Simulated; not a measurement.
**KCaF₃ — field gradients at the nuclei**

The cell is a Materials Project structure (computed, not necessarily an observed phase).

Space group P2_1/m (No. 11); a = 6.2247, b = 8.8741, c = 6.2726 Å, β = 90.39°.

| site | Wyckoff | site symmetry | x | y | z |
| --- | --- | --- | --- | --- | --- |
| K1 | 2e | m | 0.0004 | 0.2500 | 0.4698 |
| K3 | 2e | m | 0.5027 | 0.2500 | 0.9755 |
| Ca5 | 2a | -1 | 0.0000 | 0.5000 | 0.0000 |
| Ca7 | 2d | -1 | 0.5000 | 0.5000 | 0.5000 |
| F9 | 2e | m | 0.0647 | 0.2500 | 0.0381 |
| F11 | 2e | m | 0.4310 | 0.2500 | 0.4967 |
| F13 | 4f | 1 | 0.3002 | 0.5232 | 0.7992 |
| F17 | 4f | 1 | 0.7976 | 0.4576 | 0.7027 |

One atom of each set is listed.

Level of theory: DFT, r2SCAN, plane waves and PAW, scalar-relativistic, 500 eV cutoff, Γ-centred 4×3×4 k-points, Fermi–Dirac smearing 0.02 eV.

C_Q = eQV_zz/h, which is 24.18 MHz for Q = 1 b and V_zz = 10²¹ V/m²; η = (V_xx − V_yy)/V_zz.

⁴¹K: I = 3/2, Q = 73.40 mb; ⁴³Ca: I = 7/2, Q = -40.80 mb. Q values from Pyykkö, Mol. Phys. 116, 1328 (2018).

(1) What field gradients does the calculation give at each kind of site?

Answers

(1) 

| site | atoms | first shell | V_xx, V_yy, V_zz (10²¹ V/m²) | η | C_Q (MHz) |
| --- | --- | --- | --- | --- | --- |
| K1 | 2 | 4 F at 2.67–2.74 Å; also 4 F at 3.08–3.22 Å | 0.21, 1.65, -1.86 | 0.77 | -3.30 |
| K3 | 2 | 10 F at 2.74–3.52 Å; also 2 F at 3.79 Å | -0.48, -0.77, 1.25 | 0.23 | 2.21 |
| Ca5 | 2 | 6 F at 2.27 Å | 0.059, 0.22, -0.28 | 0.58 | 0.278 |
| Ca7 | 2 | 6 F at 2.26–2.27 Å | 0.052, 0.13, -0.18 | 0.43 | 0.182 |
| F9 | 2 | 2 Ca at 2.27 Å, angle 156°; also 2 K at 2.74–2.76 Å | -0.32, -0.65, 0.98 | 0.34 | – |
| F11 | 2 | 2 Ca at 2.26 Å, angle 158°; also 3 K at 2.68–3.30 Å | -0.21, -0.63, 0.84 | 0.51 | – |
| F13 | 4 | 2 Ca at 2.27 Å, angle 155°; also 3 K at 2.74–3.22 Å | -0.21, -0.72, 0.93 | 0.55 | – |
| F17 | 4 | 2 Ca at 2.27 Å, angle 151°; also 3 K at 2.67–3.12 Å | -0.21, -0.85, 1.06 | 0.61 | – |

At F9, F13 and F17 V_zz runs parallel to the line that joins its two neighbours (within 5°) in each case. At F11 V_zz points along the line of its two bonds (within 1°).

F has no stable isotope with a ground-state quadrupole moment in the table, so no C_Q is given.

Time and hardware: the run behind this (20 atoms in its input) took 49 s of wall time on one thread of AMD EPYC 9R45 (Zen 5). Launch command: `dft run input.yaml --threads 1 --pin off --max-ram 2560MiB --backend cpu --events-out ev --progress --plain --runs-dir out`. The host was shared, so the time is rough. The program was a development build.
